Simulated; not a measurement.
**NbIr, one cell by several methods**

```xyz
2
Lattice="2.8782 0.0000 0.0000 0.0000 2.8782 0.0000 0.0000 0.0000 3.8742" Properties=species:S:1:pos:R:3 pbc="T T T"
Nb    1.4391    1.4391    1.9371
Ir    0.0000    0.0000    0.0000
```

Atoms are numbered in the order listed.

Structure from Materials Project entry mp-1359 (possibly hypothetical), not relaxed further.

No spin–orbit coupling, which matters for the heavy atoms here.

Levels of theory: DFT, PBEsol, PAW with the program's default frozen-core files, scalar-relativistic; DFT, PBEsol, all-electron PAW with datasets made for the crystal, scalar-relativistic; DFT, PBEsol, all-electron LAPW, scalar-relativistic.

For PAW: a Γ-centred 14×14×11 k mesh, Fermi–Dirac smearing of 0.05 eV, cutoff 420 eV, no spin polarisation; the PAW files were made with PBE, and the program remakes their frozen cores for this functional. The crystal-made all-electron datasets (AE datasets) take a cutoff of 260 eV at this cell. LAPW targets a basis error of 0.25 meV/atom. The runs share mesh, smearing and spin set-up. Plane-wave (PAW) pressures include the program's estimate of the Pulay term.

Stress and pressure are positive in compression.

No spin–orbit coupling: at heavy atoms the gradients can be off by tens of per cent for that reason.

In a metal, gradients converge slowly with the k mesh: the values move by tens of per cent from one mesh to another, at times in sign, so only the comparison on one mesh counts.

Levels count from the Fermi level.

```
                             quantity     PAW  AE datasets    LAPW
                       pressure (GPa)   -8.03        -8.03   -8.03
                      stress xx (GPa)   -8.60        -8.59   -8.59
                      stress zz (GPa)   -6.91        -6.90   -6.91
       highest filled level at Γ (eV)  -0.336       -0.336  -0.336
         lowest empty level at Γ (eV)   1.483        1.484   1.484
       highest filled level at X (eV)  -1.031       -1.031  -1.031
         lowest empty level at X (eV)   1.103        1.104   1.104
field gradient Vzz at Nb1 (10²¹ V/m²)   -0.55        -0.53       –
field gradient Vzz at Ir2 (10²¹ V/m²)    4.24         4.24       –
```

Time and hardware: 3 timed runs behind this (inputs of 2 atoms) took 21 s to 2.6 min of wall time each, on one thread of Arm Neoverse V1. Launch command: `dft run input.yaml --threads 1 --pin off --max-ram 2048MiB --backend cpu --events-out ev --progress --plain --runs-dir out`. The hosts were shared, so the times are rough. The program was a development build.
